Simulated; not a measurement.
**How the functional moves the response of BeSe (F-43m) (PBEsol, r²SCAN)**

```
CELL_PARAMETERS angstrom
0.00000 2.56405 2.56405
2.56405 0.00000 2.56405
2.56405 2.56405 0.00000
ATOMIC_POSITIONS crystal
Be 0.00000 0.00000 0.00000
Se 0.75000 0.75000 0.75000
```

This cell (16.86 Å³ an atom) was relaxed by PAW under PBEsol, and each functional gets its own cell relaxed so. Quantity: elastic moduli (Hill averages, relaxed ions; θ_D from sound speeds over directions).

Runs: (1) PBEsol, all-electron LAPW, scalar-relativistic; k mesh 8×8×8, strains of ±0.008, fixed occupations, basis error target 0.5 meV/atom. (2) r²SCAN, all-electron LAPW, scalar-relativistic; k mesh 8×8×8, strains of ±0.008, fixed occupations, basis error target 1 meV/atom.

Under PBEsol: B = 79.6 GPa, G = 54.1 GPa, C11 = 131 GPa, C44 = 67.3 GPa, ν = 0.223, θ_D = 451 K.

Question: Which way does r²SCAN move the volume, and by how much?

Answer: a = 5.162 Å, 17.19 Å³ an atom: 2.0 % larger.

Question: What does r²SCAN give for these quantities?

Answer: 

```csv
quantity,PBEsol,r²SCAN,change
B,79.6 GPa,79.8 GPa,under 1 %
G,54.1 GPa,57.0 GPa,+5 %
C11,131 GPa,135 GPa,+3 %
C44,67.3 GPa,70.7 GPa,+5 %
ν,0.223,0.212,-5 %
θ_D,451 K,464 K,+3 %
```

Known limits: constants at zero field, no piezoelectric stiffening.

Wall-clock times with 2 atoms in the input: r2SCAN elastic-constant run, 2.5 min; PBEsol elastic-constant run, 2.9 min. They ran on one thread of Arm Neoverse V2. Launch command: `dft run input.yaml --threads 1 --pin off --max-ram 2560MiB --backend cpu --events-out ev --progress --plain --runs-dir out`. Each time covers all that its run computed. The hosts were shared, and the program was a development build.
